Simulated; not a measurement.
Ge2Mo:

```
Mo Ge
1.0
    -1.66010    1.66010    4.09319
     1.66010   -1.66010    4.09319
     1.66010    1.66010   -4.09319
Mo Ge
1 2
Cartesian
  0.0000 0.0000 0.0000
  0.0000 0.0000 2.7697
  0.0000 0.0000 5.4167
```

The cell comes from a database or a generator and needn't be the stable form of this composition.

Program: an electronic-structure code. Alike in all runs: potentials or basis built-in PAW; no spin polarisation; cell as given; smearing fermi-dirac 0.05 eV. Hardware: 2 threads of Arm Neoverse V1 (shared host).

Q: Order these runs on this cell by their wall time, lowest first.
A. task single point; level r2SCAN0; k mesh 6 × 6 × 6; cutoff (eV) 500; mesh quality coarse
B. task single point; level PBE0; k mesh 6 × 6 × 6; cutoff (eV) 420; mesh quality coarse
C. task band structure; level HSE06; k mesh 6 × 6 × 6; cutoff (eV) 420; points for each segment of the path 4; mesh quality coarse
D. task band structure; level LDA; k mesh 6 × 6 × 6; cutoff (eV) 420; points for each segment of the path 14; mesh quality coarse
E. task band structure; level PBEsol; k mesh 11 × 11 × 11; cutoff (eV) 420; points for each segment of the path 14; mesh quality not flagged

A: D (4.2 s), E (8.9 s), B (61 s), A (150 s), C (630 s).

Caveats: some runs use coarse meshes.
